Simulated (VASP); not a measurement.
Set up this calculation in VASP 6.6.1, as the native input.

```
Task                   : single point
Functional             : PBE
Potentials or basis    : VASP PAW PBE potentials, release 64 (Si, C)
Cutoff                 : 520 eV
k mesh                 : 10 × 10 × 10
Occupations            : gaussian, width 0.011 eV
Spin                   : no spin polarisation
Further INCAR settings : ALGO = Normal; EDIFF = 1e-07; NBANDS = 11
```

The structure of SiC (Moissanite 3C) lies in POSCAR:

```
SiC
1.0
    0.0000000000      2.1790000000      2.1790000000
    2.1790000000      0.0000000000      2.1790000000
    2.1790000000      2.1790000000      0.0000000000
Si C
1 1
Direct
    0.0000000000      0.0000000000      0.0000000000
    0.7500000000      0.7500000000      0.7500000000
```

The input as run:

INCAR

```
SYSTEM = SiC
PREC = Accurate
ENCUT = 520
EDIFF = 1E-7
ISMEAR = 0
SIGMA = 0.011
LREAL = .FALSE.
LASPH = .TRUE.
NELM = 80
ALGO = Normal
ISIF = 2
LWAVE = .FALSE.
LCHARG = .FALSE.
GGA = PE
NBANDS = 11
```

KPOINTS

```
regular mesh
0
G
  10 10 10
  0 0 0
```

Potentials or basis: VASP PAW PBE potentials, release 64 (Si, C).

The run is started by

```bash
$ cat potpaw_PBE.64/Si/POTCAR potpaw_PBE.64/C/POTCAR > POTCAR
$ mpirun -np 1 vasp_std > vasp.out
```

It gave:

```json
{
 "Pressure": "3.2 GPa",
 "Band gap on the k mesh": "1.36 eV, indirect (least direct gap 4.54 eV)"
}
```

Wall time 8.6 s on 1 thread of Intel(R) Xeon(R) Platinum 8375C CPU @ 2.90GHz (Ice Lake), on a shared host, peak memory 0.13 GiB.
